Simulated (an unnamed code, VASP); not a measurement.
**MgZnO2: VASP beside the unnamed code**

The input INCAR:

```
ALGO = Fast
EDIFF = 1E-6
ENCUT = 520
GGA = PE
ISIF = 2
ISMEAR = -1
LASPH = True
LCHARG = True
LELF = True
LREAL = False
LVHAR = True
LWAVE = False
NBANDS = 21
NELM = 100
PREC = Accurate
SIGMA = 0.02
```

The input KPOINTS:

```
k-points
0
Gamma
  12 12 6
```

The input POSCAR:

```
MgZnO2
1.0
    3.2606956283      0.0000000000      0.0000000000
   -1.6303478142      2.8238452481      0.0000000000
    0.0000000000      0.0000000000      5.1291429081
Mg Zn O
1 1 2
Direct
    0.3333333333      0.6666666667      0.4967933987
    0.6666666667      0.3333333333      0.0029107432
    0.3333333333      0.6666666667      0.8835121048
    0.6666666667      0.3333333333      0.3887837534
```

Input for the unnamed code:

```yaml
crystal:
  lattice:
    - [3.2606956283, 0.0, 0.0]
    - [-1.6303478142, 2.8238452481, 0.0]
    - [0.0, 0.0, 5.1291429081]
  atoms:
    - { symbol: Mg, position: [0.3333333333, 0.6666666667, 0.4967933987] }
    - { symbol: Zn, position: [0.6666666667, 0.3333333333, 0.0029107432] }
    - { symbol: O, position: [0.3333333333, 0.6666666667, 0.8835121048] }
    - { symbol: O, position: [0.6666666667, 0.3333333333, 0.3887837534] }
kpoints:
  mp_grid: { grid: [12, 12, 6] }
  band_path:
    path:
      - [0.0, 0.0, 0.0]
      - [0.5, 0.0, 0.0]
      - [0.3333333333, 0.3333333333, 0.0]
      - [0.0, 0.0, 0.5]
      - [0.5, 0.0, 0.5]
      - [0.3333333333, 0.3333333333, 0.5]
    npoints: 1
hamiltonian:
  xc: pbe
scf:
  occupations: { method: fermi_dirac, width: 0.02 }
  n_extra_bands: 5
output:
  forces: true
  stress: true
  eigenvalues: true
```

The cell comes from a database or a generator and needn't be the stable form of this composition.

Alike in both runs: task single point; functional PBE; k mesh 12 × 12 × 6; occupations fermi-dirac, width 0.02 eV; no spin polarisation.

|  | VASP | unnamed code |
| --- | --- | --- |
| version | VASP 6.6.1 | unnamed code |
| potentials or method | VASP PAW PBE potentials, release 64 (Mg, Zn, O) | plane waves, PAW |
| plane-wave cutoff (eV) | 520 | 420 |
| valence electrons in the cell | 26 | 34 |

VASP gave:

| Quantity | Value |
| --- | --- |
| gap on the k mesh at the Fermi level (eV) | 1.81 |
| pressure (GPa) | 5.2 |
| largest component of the traceless stress (GPa) | 0.05 |
| rms of the force components (eV/Å) | 0.065 |

Question: Estimate the unnamed code's values.

Answer: gap on the k mesh at the Fermi level (eV): 1.82; pressure (GPa): 4.9; largest component of the traceless stress (GPa): 0.06; rms of the force components (eV/Å): 0.037.

Atom by atom the forces differ by 0.029 eV/Å (rms over components). The two sets of potentials don't hold the same shells in valence.

A k mesh can miss the band edges. A hybrid or GW would open this gap; PBE tends to underestimate it.

Cost of the runs:

|  | VASP | unnamed code |
| --- | --- | --- |
| wall time | not given | 3.3 s |
| run on | 1 core | 4 threads |
| processor | Intel Xeon Platinum 8375C (Ice Lake) | Arm Neoverse V1 |
| launch command | `mpirun -np 1 vasp_std > vasp.out` | `dft run input.yaml --threads 4 --pin off --max-ram 4608MiB --backend cpu --events-out ev --progress --plain --runs-dir out` |

Each time is that of a single run on a host shared with other jobs, which can slow it. A run may also have computed things that aren't shown. The unnamed code was a development build. These times show the scale of the cost.
